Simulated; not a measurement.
IrO2:

```
CELL_PARAMETERS angstrom
4.90337 0.00000 0.00000
0.00000 4.90337 0.00000
0.00000 0.00000 4.90337
ATOMIC_POSITIONS crystal
Ir 0.00000 0.00000 0.00000
Ir 0.00000 0.50000 0.50000
Ir 0.50000 0.00000 0.50000
Ir 0.50000 0.50000 0.00000
O 0.34987 0.34987 0.34987
O 0.65013 0.84987 0.15013
O 0.15013 0.65013 0.84987
O 0.84987 0.15013 0.65013
O 0.65013 0.65013 0.65013
O 0.34987 0.15013 0.84987
O 0.84987 0.34987 0.15013
O 0.15013 0.84987 0.34987
```

Measurements of this composition are mostly on another form, of space group No. 136.

Base run:

```yaml
Program: an electronic-structure code
Functional: revPBE
Potentials_or_basis: built-in PAW
Cutoff: "420 eV (not typed: the program's choice for these potentials)"
k_mesh: 6 × 6 × 6
Occupations: fermi-dirac, width 0.05 eV
Spin: no spin polarisation
```

Its results: band gap on the k mesh none (metal or under the smearing width); pressure 7.0 GPa; largest force 0.026 eV/Å.

After a change of settings the same cell gave: band gap on the k mesh none (metal or under the smearing width); pressure 8.6 GPa; largest force 0.022 eV/Å. Which change was it?
A. functional from revPBE to RPBE
B. functional from revPBE to PBEsol; k mesh from 6 × 6 × 6 to 5 × 5 × 5
C. functional from revPBE to LDA

A.

Caveats: spin-orbit coupling is left out, which moves the levels of the heavy elements; the PAW data sets come from PBE, with cores solved anew for the run's functional, which leaves a small shift of forces and pressure.

Runs at the PBE level aren't shown here.

Wall-clock times with 12 atoms in the input: PBEsol single point, 1.9 s; RPBE band structure, 4.8 s; LDA band structure, 7.8 s; revPBE band structure, 9.8 s. They ran on 4 threads of various AMD EPYC, Arm Neoverse and Intel Xeon processors. The times give a sense of scale, and aren't a controlled comparison. The hosts were shared with other jobs. The program was a development build.
